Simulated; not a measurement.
LaTe2:

```
La Te
1.0
     4.55600    0.00000    0.00000
     0.00000    4.55600    0.00000
     0.00000    0.00000    9.17600
La Te
2 4
Direct
  0.00000 0.50000 0.72500
  0.50000 0.00000 0.27500
  0.00000 0.50000 0.36200
  0.50000 0.00000 0.63800
  0.50000 0.50000 0.00000
  0.00000 0.00000 0.00000
```

Program: an electronic-structure code. Alike in all runs: level PBE; potentials or basis built-in PAW; cell as given; cutoff (eV) 420. Hardware: 2 threads of AMD EPYC 9R05 (Zen 5) (shared host).

Problem. Order these runs on this cell by their wall time, lowest first.
A. task band structure; spin SOC, no magnetisation; k mesh 5 × 5 × 3; smearing fermi-dirac 0.05 eV; points for each segment of the path 14
B. task band structure; spin off; k mesh 6 × 6 × 3; smearing fermi-dirac 0.05 eV; points for each segment of the path 14
C. task single point; spin off; k mesh 6 × 6 × 3; smearing gaussian 0.011 eV

Solution. C (1.9 s), B (5.7 s), A (150 s).
